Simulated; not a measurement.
# Trial inputs on SnAu5

All trials start from this input:

```yaml
crystal:
  lattice:
    - [2.5459997064, 1.4699336158, 4.77767]
    - [-2.5459997064, 1.4699336158, 4.77767]
    - [0.0, -2.9398672317, 4.77767]
  atoms:
    - { symbol: Sn, position: [0.0, 0.0, 0.0] }
    - { symbol: Au, position: [0.6693, 0.6693, 0.6693] }
    - { symbol: Au, position: [0.3307, 0.3307, 0.3307] }
    - { symbol: Au, position: [0.5, 0.17365, 0.82635] }
    - { symbol: Au, position: [0.82635, 0.5, 0.17365] }
    - { symbol: Au, position: [0.17365, 0.82635, 0.5] }
basis:
  ecutwfc: 420
kpoints:
  mp_grid: { grid: [3, 3, 3] }
hamiltonian:
  xc: pbe
scf:
  occupations: { method: gaussian, width: 0.1 }
output:
  forces: true
  stress: true
  eigenvalues: true
```

Command:

```bash
dft run input.yaml --threads 1 --pin off --max-ram 2048MiB --backend cpu --events-out ev --progress --plain --runs-dir out
```

The run converges in 7 SCF iterations on 6 irreducible k-points: pressure 7.60 GPa, largest force 0.115 eV/Å, no gap. Time: 7.8 s on 1 thread of Arm Neoverse N1, with other jobs on the host, peak memory 0.37 GiB.

The inputs are trials, many of them unsound on purpose. Their numbers show the effect of the settings and aren't properties of the material. Each trial's input is given as a difference from the reference's; energies are extrapolated to zero smearing where there is one, and pressure is positive in compression.

Question: Trial 1:

```diff
 basis:
-  ecutwfc: 420
+  ecutwfc: "33 Ry"
 kpoints:
-  mp_grid: { grid: [3, 3, 3] }
+  mp_grid: { grid: [1, 1, 1] }
 scf:
+  mixing: { ndim: 20 }
+  algorithm: density_mixing
+  max_iter: 69
```

How does this run end?

Answer: The run converges in 8 SCF iterations on 1 irreducible k-point: energy 1.77 eV per atom above the reference, pressure 18.65 GPa, largest force 0.867 eV/Å, no gap. It took 2.1 s.

Question: Trial 2:

```diff
 basis:
-  ecutwfc: 420
+  ecutwfc: "20 Ha"
 scf:
+  n_extra_bands: 30
```

What does the program give?

Answer: The run converges in 7 SCF iterations on 6 irreducible k-points: energy 1.34 meV per atom below the reference, pressure 7.60 GPa, largest force 0.114 eV/Å, no gap. It took 13 s.

Question: Trial 3 (volume scaled):

```diff
 crystal:
   lattice:
-    - [2.5459997064, 1.4699336158, 4.77767]
-    - [-2.5459997064, 1.4699336158, 4.77767]
-    - [0.0, -2.9398672317, 4.77767]
+    - [2.4949100381, 1.4404369821, 4.6817981997]
+    - [-2.4949100381, 1.4404369821, 4.6817981997]
+    - [0.0, -2.8808739642, 4.6817981997]
 kpoints:
-  mp_grid: { grid: [3, 3, 3] }
+  mp_grid: { kspacing: 0.54 }
 hamiltonian:
+  dispersion: d3bjatm
 scf:
+  n_extra_bands: 8
+  mixing: { beta: 0.077, preconditioner: kerker_dos }
+  max_iter: 76
```

What happens?

Answer: The run converges in 7 SCF iterations on 6 irreducible k-points: pressure 14.16 GPa, largest force 0.216 eV/Å, no gap. It took 8 s.

Question: Trial 4:

```diff
 basis:
-  ecutwfc: 420
+  ecutwfc: 290
 scf:
-  occupations: { method: gaussian, width: 0.1 }
+  occupations: { method: fermi_dirac }
```

How does this run end?

Answer: The run converges in 7 SCF iterations on 6 irreducible k-points: energy 162 meV per atom above the reference, pressure 7.25 GPa, largest force 0.119 eV/Å, no gap. It took 5.1 s. It warns that the cutoff lies under the recommended one, 420 eV for these potentials.

Question: Trial 5:

```diff
 basis:
-  ecutwfc: 420
+  ecutwfc: "9 Ha"
```

What happens?

Answer: The run converges in 8 SCF iterations on 6 irreducible k-points: energy 1.37 eV per atom above the reference, pressure 11.20 GPa (unreliable at so low a cutoff), largest force 0.214 eV/Å (unreliable too), no gap. It took 4.7 s. It warns that the cutoff lies under the recommended one, 420 eV for these potentials.

Question: Trial 6:

```diff
 hamiltonian:
+  hubbard: { sites: [{ species: Au, l: d, u_eff: 7.5 }] }
 output:
+  dos: { projected: true }
```

What happens?

Answer: The run converges in 8 SCF iterations on 6 irreducible k-points: pressure 11.99 GPa, largest force 0.140 eV/Å, no gap. It took 14 s. It warns that the count of filled bands differs between k-points. Under a U the state reached may not be the lowest.

Question: Trial 7 (volume scaled):

```diff
 crystal:
   lattice:
-    - [2.5459997064, 1.4699336158, 4.77767]
-    - [-2.5459997064, 1.4699336158, 4.77767]
-    - [0.0, -2.9398672317, 4.77767]
+    - [2.6040717237, 1.5034615107, 4.8866444568]
+    - [-2.6040717237, 1.5034615107, 4.8866444568]
+    - [0.0, -3.0069230214, 4.8866444568]
 basis:
-  ecutwfc: 420
+  ecutwfc: "33 Ry"
 kpoints:
-  mp_grid: { grid: [3, 3, 3] }
+  mp_grid: { kspacing: 1.2 }
 scf:
+  mixing: { ndim: 12, preconditioner: kerker }
+  max_iter: 80
+magnetization:
+  spin_polarized: true
+  initial_magnetization: 4.0
```

What does the program give?

Answer: The run converges in 16 SCF iterations on 4 irreducible k-points: energy 36.1 meV per atom above the reference, pressure -1.29 GPa, largest force 0.310 eV/Å, no gap, cell moment 0.00 μB. It took 13 s. It warns that the starting moments were lost.

Question: Trial 8 (volume scaled):

```diff
 crystal:
   lattice:
-    - [2.5459997064, 1.4699336158, 4.77767]
-    - [-2.5459997064, 1.4699336158, 4.77767]
-    - [0.0, -2.9398672317, 4.77767]
+    - [2.5115900869, 1.4500672127, 4.7130989765]
+    - [-2.5115900869, 1.4500672127, 4.7130989765]
+    - [0.0, -2.9001344255, 4.7130989765]
 basis:
-  ecutwfc: 420
+  ecutwfc: "27 Ry"
 scf:
-  occupations: { method: gaussian, width: 0.1 }
+  occupations: { method: methfessel_paxton }
```

What does the program give?

Answer: The run converges in 6 SCF iterations on 6 irreducible k-points: energy 52.1 meV per atom above the reference, pressure 15.02 GPa, largest force 0.170 eV/Å, no gap. It took 6.1 s. It warns that the cutoff lies under the recommended one, 420 eV for these potentials.

Question: Trial 9:

```diff
 kpoints:
-  mp_grid: { grid: [3, 3, 3] }
+  mp_grid: { grid: [1, 4, 2] }
 scf:
+  mixing: { algorithm: broyden, beta: 0.17 }
+  initial_density: { chi_scale: 0, normalization: atom }
+  max_iter: 96
```

What happens?

Answer: The run converges in 13 SCF iterations on 6 irreducible k-points: energy 210 meV per atom above the reference, pressure 7.32 GPa, largest force 0.872 eV/Å, no gap. It took 11 s. It warns that the mesh lowers the symmetry.

Question: Trial 10:

```diff
 basis:
+  ecutrho_ratio: 12
 scf:
+  n_extra_bands: 12
```

What happens?

Answer: The run converges in 7 SCF iterations on 6 irreducible k-points: energy 0.09 meV per atom above the reference, pressure 7.60 GPa, largest force 0.115 eV/Å, no gap. It took 11 s.